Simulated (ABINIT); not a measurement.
# LaSb (Fm-3m) in ABINIT: single point with PW91

Aim: the single point of LaSb with PW91.

Program: ABINIT 10.8.3 (patched build). These are calculated values, not measurements. Logs are shortened: lines on timing, memory, paths and dates and some standing lists are left out, and cuts for length are marked. The log counts tension as positive stress, the text compression.

## (1) The crystal as given

The structure is cubic, space group Fm-3m (No. 225). The conventional cell has a = 6.490 Å, b = 6.490 Å, c = 6.490 Å, α = 90.00°, β = 90.00°, γ = 90.00°. La (site symmetry m-3m) is surrounded by 6 Sb at 3.25 Å. Sb (site symmetry m-3m) is surrounded by 6 La at 3.25 Å.

## (2) Single point, PW91

File run.abi:

```
# Pseudopotentials
pp_dirpath "./"
pseudos "La.upf, Sb.upf"

# Structure
acell 3*1.0 Angstrom
rprim
     0.0000000000     3.2450000000     3.2450000000
     3.2450000000     0.0000000000     3.2450000000
     3.2450000000     3.2450000000     0.0000000000
ntypat 2
znucl 57 51
natom 2
typat 1 2
xred
     0.0000000000     0.0000000000     0.0000000000
     0.5000000000     0.5000000000     0.5000000000

# Plane-wave basis
ecut 55.0

# k points
kptopt 1
ngkpt 5 5 5
nshiftk 1
shiftk 0.0 0.0 0.0

# Exchange and correlation
ixc -109134

# Bands and occupations
nband 20
occopt 3
tsmear 0.00183747

# SCF cycle
nstep 100
tolvrs 1.0e-10

# Output
iomode 3
prtwf 0
prtden 0
prteig 0
prtebands 0
enunit 1
prtvol 2
```

Potentials or basis: unnamed-code NC PBE.

The run is started by

```
> abinit run.abi > log 2>&1
```

run.abo:

```text
[... set-up lines left out ...]
 ETOT  1  -101.84463631791    -1.018E+02 1.187E+00 1.396E+05
 ETOT  2  -122.52523560572    -2.068E+01 3.531E+00 1.489E+05
 ETOT  3  -126.65119350758    -4.126E+00 1.679E-01 5.674E+04
 ETOT  4  -128.44895213104    -1.798E+00 1.096E-01 2.686E+04
 ETOT  5  -129.11755638509    -6.686E-01 5.757E-02 1.621E+04
 ETOT  6  -129.50478641424    -3.872E-01 4.006E-02 9.973E+03
 ETOT  7  -129.84472969255    -3.399E-01 6.463E-02 4.451E+03
 ETOT  8  -129.95418164408    -1.095E-01 7.758E-02 2.778E+03
 ETOT  9  -130.05034264751    -9.616E-02 4.837E-02 1.255E+03
 ETOT 10  -130.12914994969    -7.881E-02 4.615E-02 1.016E+00
[... 78 further cycles ...]
 ETOT 89  -130.13908897925    -7.779E-11 5.310E-04 1.037E-07
 ETOT 90  -130.13908897932    -6.909E-11 1.217E-03 1.273E-07
 ETOT 91  -130.13908897937    -5.528E-11 3.472E-04 1.882E-08
 ETOT 92  -130.13908897941    -3.914E-11 8.771E-04 3.260E-09
 ETOT 93  -130.13908897944    -3.277E-11 4.270E-04 4.982E-09
 ETOT 94  -130.13908897947    -2.632E-11 8.839E-04 1.583E-09
 ETOT 95  -130.13908897950    -2.603E-11 3.376E-04 1.104E-09
 ETOT 96  -130.13908897951    -1.825E-11 8.861E-04 3.635E-10
 ETOT 97  -130.13908897952    -9.749E-12 3.318E-04 8.609E-10
 ETOT 98  -130.13908897954    -1.810E-11 8.830E-04 5.006E-11

 At SCF step   98       vres2   =  5.01E-11 < tolvrs=  1.00E-10 =>converged.

 Cartesian components of stress tensor (hartree/bohr^3)
  sigma(1 1)= -5.10095488E-05  sigma(3 2)=  0.00000000E+00
  sigma(2 2)= -5.10095488E-05  sigma(3 1)=  0.00000000E+00
  sigma(3 3)= -5.10095488E-05  sigma(2 1)=  0.00000000E+00

--- !ResultsGS
iteration_state: {dtset: 1, }
comment   : Summary of ground state results
lattice_vectors:
- [  0.0000000,   6.1321613,   6.1321613, ]
- [  6.1321613,   0.0000000,   6.1321613, ]
- [  6.1321613,   6.1321613,   0.0000000, ]
lattice_lengths: [   8.67219,    8.67219,    8.67219, ]
lattice_angles: [ 60.000,  60.000,  60.000, ] # degrees, (23, 13, 12)
lattice_volume:   4.6118025E+02
convergence: {deltae: -1.810E-11, res2:  5.006E-11, residm:  8.830E-04, diffor: null, }
etotal    :  -1.30139089E+02
entropy   :   0.00000000E+00
fermie    :   1.74426751E-01
cartesian_stress_tensor: # hartree/bohr^3
- [ -5.10095488E-05,   0.00000000E+00,   0.00000000E+00, ]
- [  0.00000000E+00,  -5.10095488E-05,   0.00000000E+00, ]
- [  0.00000000E+00,   0.00000000E+00,  -5.10095488E-05, ]
pressure_GPa:   1.5008E+00
xred      :
- [  0.0000E+00,   0.0000E+00,   0.0000E+00, La]
- [  5.0000E-01,   5.0000E-01,   5.0000E-01, Sb]
cartesian_forces: # hartree/bohr
- [ -0.00000000E+00,  -0.00000000E+00,  -0.00000000E+00, ]
[... 74 lines left out ...]
 length scales=  1.889726125908  1.889726125908  1.889726125908 bohr
              =  1.000000000000  1.000000000000  1.000000000000 angstroms
 Fermi (or HOMO) energy (eV) =   4.74639   Average Vxc (eV)=  -9.87648
 Eigenvalues (   eV  ) for nkpt=  10  k points:
 kpt#   1, nband= 20, wtk=  0.00800, kpt=  0.0000  0.0000  0.0000 (reduced coord)
 -27.64395  -22.77996  -22.77996  -22.75175  -22.75175  -22.75175  -11.26836  -11.26836
 -11.26836   -4.10643    5.04164    5.04164    5.04164    6.14377    6.14377    6.14399
   6.74163    6.83490    6.83491    7.10211
 kpt#   2, nband= 20, wtk=  0.06400, kpt=  0.2000  0.0000  0.0000 (reduced coord)
 -27.63762  -22.78063  -22.78063  -22.75155  -22.75121  -22.75121  -11.39237  -11.27006
 -11.27006   -3.70720    3.52447    4.13427    4.13427    6.21437    6.49827    6.49846
   6.97109    6.97555    6.97683    7.19472
 kpt#   3, nband= 20, wtk=  0.06400, kpt=  0.4000  0.0000  0.0000 (reduced coord)
 -27.62734  -22.78174  -22.78174  -22.75124  -22.75029  -22.75029  -11.57889  -11.27271
 -11.27271   -2.95420    1.90495    3.32382    3.32382    6.53625    6.81413    6.81445
   7.00948    7.01175    7.08696    7.88682
 kpt#   4, nband= 20, wtk=  0.04800, kpt=  0.2000  0.2000  0.0000 (reduced coord)
 -27.63605  -22.78046  -22.77949  -22.75207  -22.75073  -22.75073  -11.36771  -11.30178
 -11.30178   -3.67606    3.04795    4.59309    4.59309    5.41879    6.77784    6.77934
   6.88398    6.95563    6.97750    7.24843
 kpt#   5, nband= 20, wtk=  0.19200, kpt=  0.4000  0.2000  0.0000 (reduced coord)
[... 8 lines left out ...]
 -27.63051  -22.78182  -22.77931  -22.75123  -22.75064  -22.75050  -11.47258  -11.34125
 -11.26303   -3.29147    2.52312    3.47807    3.89150    6.47743    6.58406    6.84330
   6.92243    7.01794    7.03576    7.35470
 kpt#   8, nband= 20, wtk=  0.04800, kpt=  0.4000  0.4000  0.0000 (reduced coord)
 -27.62556  -22.77872  -22.77388  -22.75259  -22.74899  -22.74899  -11.49527  -11.35707
 -11.35707   -3.50178    3.05292    4.54484    4.54484    4.72136    6.89814    6.93025
   6.95647    6.96266    7.16742    7.62721
 kpt#   9, nband= 20, wtk=  0.09600, kpt= -0.4000  0.4000  0.0000 (reduced coord)
 -27.62344  -22.77961  -22.77343  -22.75200  -22.74918  -22.74896  -11.48588  -11.42196
 -11.34259   -3.35962    3.34844    3.38148    4.04295    5.60200    6.87411    6.88686
   6.96005    6.98145    7.14906    7.42485
 kpt#  10, nband= 20, wtk=  0.19200, kpt= -0.4000  0.4000  0.2000 (reduced coord)
 -27.62386  -22.78055  -22.77505  -22.75130  -22.75016  -22.74900  -11.48721  -11.40610
 -11.33933   -3.22242    2.77202    3.52049    3.61254    6.26613    6.74042    6.92363
   6.93125    6.99627    7.05994    7.09871
 Total charge density [el/Bohr^3]
)     Maximum=    1.6403E+00  at reduced coord.    0.4667    0.4667    0.6000
)Next maximum=    1.6403E+00  at reduced coord.    0.5333    0.5333    0.5333
)     Minimum=    2.0306E-03  at reduced coord.    0.0000    0.0000    0.0000
)Next minimum=    3.2715E-03  at reduced coord.    0.0167    0.0000    0.0000
   Integrated=    2.6000E+01

--- !EnergyTerms
iteration_state     : {dtset: 1, }
comment             : Components of total free energy in Hartree
kinetic             :  6.65854746983846E+01
hartree             :  2.95268347876933E+01
xc                  : -3.44851385554194E+01
Ewald energy        : -7.93347582215169E+01
psp_core            :  4.76097842701363E+00
local_psp           : -6.78895572610586E+01
non_local_psp       : -4.93027089925732E+01
internal            : -1.30138875117477E+02
'-kT*entropy'       : -2.13862064695618E-04
total_energy        : -1.30139088979541E+02
total_energy_eV     : -3.54126501592239E+03
band_energy         : -1.24021963314363E+01
...

 Cartesian components of stress tensor (hartree/bohr^3)
  sigma(1 1)= -5.10095488E-05  sigma(3 2)=  0.00000000E+00
  sigma(2 2)= -5.10095488E-05  sigma(3 1)=  0.00000000E+00
  sigma(3 3)= -5.10095488E-05  sigma(2 1)=  0.00000000E+00

-Cartesian components of stress tensor (GPa)         [Pressure=  1.5008E+00 GPa]
- sigma(1 1)= -1.50075274E+00  sigma(3 2)=  0.00000000E+00
- sigma(2 2)= -1.50075274E+00  sigma(3 1)=  0.00000000E+00
- sigma(3 3)= -1.50075274E+00  sigma(2 1)=  0.00000000E+00

== END DATASET(S) ==============================================================
================================================================================

 -outvars: echo values of variables after computation  --------
            acell      1.8897261259E+00  1.8897261259E+00  1.8897261259E+00 Bohr
           etotal     -1.3013908898E+02
            fcart     -0.0000000000E+00 -0.0000000000E+00 -0.0000000000E+00
                      -0.0000000000E+00 -0.0000000000E+00 -0.0000000000E+00
            rprim      0.0000000000E+00  3.2450000000E+00  3.2450000000E+00
                       3.2450000000E+00  0.0000000000E+00  3.2450000000E+00
                       3.2450000000E+00  3.2450000000E+00  0.0000000000E+00
           strten     -5.1009548762E-05 -5.1009548762E-05 -5.1009548762E-05
                       0.0000000000E+00  0.0000000000E+00  0.0000000000E+00
           xangst      0.0000000000E+00  0.0000000000E+00  0.0000000000E+00
                       3.2450000000E+00  3.2450000000E+00  3.2450000000E+00
             xred      0.0000000000E+00  0.0000000000E+00  0.0000000000E+00
                       5.0000000000E-01  5.0000000000E-01  5.0000000000E-01
 Calculation completed.
```

It took 7.3 min on 1 thread of Intel Xeon 6975P-C (Granite Rapids), shared host; peak memory 0.14 GiB.

What came out:

* Free energy: -3541.2650 eV
* Pressure: 1.5 GPa
* Band gap on the k mesh: none (metal or under the smearing width)
* Valence electrons inside the program's atomic spheres: La 6.04; Sb 11.27

Levels at points of the mesh, in eV from the Fermi level:
```csv
k point,band 10,band 11,band 12,band 13,band 14,band 15,band 16,band 17
"(0.00, 0.00, 0.00)",-8.85,0.30,0.30,0.30,1.40,1.40,1.40,2.00
```

Caveat: this build's PW91 may differ from other programs'; the potentials were made for another functional, which shifts forces and pressure. The run has no spin-orbit coupling, so splittings on La, Sb are missing.
